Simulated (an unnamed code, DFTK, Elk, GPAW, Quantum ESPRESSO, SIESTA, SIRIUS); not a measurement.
## The bulk modulus of GaAs

It takes space group F-43m (No. 216, cubic). Conventional cell: a = 5.654 Å, b = 5.654 Å, c = 5.654 Å, α = 90.00°, β = 90.00°, γ = 90.00°. As (site symmetry -43m) is surrounded by 4 Ga at 2.45 Å. Ga (site symmetry -43m) is surrounded by 4 As at 2.45 Å.

```csv
rung,level,program and potentials,cutoff (eV),k mesh,smearing,core time,chip,bulk modulus (GPa),notes
GGA,PBE,"unnamed code, unnamed-code PAW (earlier soft set)",420,8 × 8 × 8,fermi-dirac 0.05,12 s,Intel Xeon,60.4,-
GGA + dispersion,PBEsol+D4,"GPAW, PAW data sets generated for this functional",600,8 × 8 × 8,fermi-dirac 0.05,-,Arm Neoverse V1,75.2,-
GGA,PBEsol,"GPAW, PAW data sets generated for this functional",600,8 × 8 × 8,fermi-dirac 0.05,-,Intel Xeon Skylake/Cascade Lake,70.6,-
GGA,PBEsol,"unnamed code, all-electron LAPW, scalar-relativistic",-,8 × 8 × 8,fermi-dirac 0.05,3.1 min,Intel Xeon Skylake/Cascade Lake,68.9,-
GGA,PBEsol,"SIRIUS, PseudoDojo 0.4.1 PBEsol standard (scalar relativistic)",1152,8 × 8 × 8,fermi-dirac 0.05,-,Intel Xeon Platinum 8259CL Skylake/Cascade Lake,68.8,-
GGA,N12,"Quantum ESPRESSO, PseudoDojo 0.4.1 SR PBE standard",1143,8 × 8 × 8,fermi-dirac 0.05,-,Arm Neoverse V1,66.0,potentials made for PBE
LDA,LDA,"SIESTA, files PseudoDojo sr-lda-0.4.1-standard, DZP (energy shift 0.003 Ry; two zetas on semicore shells)",-,8 × 8 × 8,fermi-dirac 0.05,-,Arm Neoverse V2,78.0,atomic basis
GGA,PBEsol,"SIESTA, files PseudoDojo sr-pbesol-0.4.1-standard, DZP (energy shift 0.003 Ry; two zetas on semicore shells)",-,8 × 8 × 8,fermi-dirac 0.05,-,Arm Neoverse V2,72.6,atomic basis
non-local van der Waals functional,rev-vdW-DF2,"Quantum ESPRESSO, PseudoDojo 0.4.1 SR PBE standard",1143,8 × 8 × 8,fermi-dirac 0.05,-,Arm Neoverse V1,62.5,potentials made for PBE
LDA,LDA,"DFTK, PseudoDojo SR LDA 0.4.1 stringent (LDA)",1442,5 × 5 × 5,fermi-dirac 0.05,-,AMD EPYC 7R43 Zen 3,73.9,coarse mesh
GGA,PBEsol,"Elk, all-electron APW+lo, large basis",-,8 × 8 × 8,fermi-dirac 0.05,-,Arm Neoverse V2,68.9,-
```

Times are single runs on shared hosts and different chips, so they are rough; meshes, cutoffs and the tasks' sizes weigh on the time. Task: equation of state. All rows: no spin polarisation. Smearing widths are in eV. The cell comes from a database and isn't always the measured one. Meshes differ between rows, which moves values too. Meshes are those of the run's cell of 2 atoms unless a note names another. Runs on faulty files, with rough fits or with known faults for this quantity aren't shown. No row holds spin-orbit coupling.

By rung: GGA 60.4 to 70.6; GGA + dispersion 75.2; non-local van der Waals functional 62.5; LDA in atomic bases 78.0; LDA on coarse meshes 73.9; GGA in atomic bases 72.6 (GPa).

Quantum ESPRESSO was version 7.5.
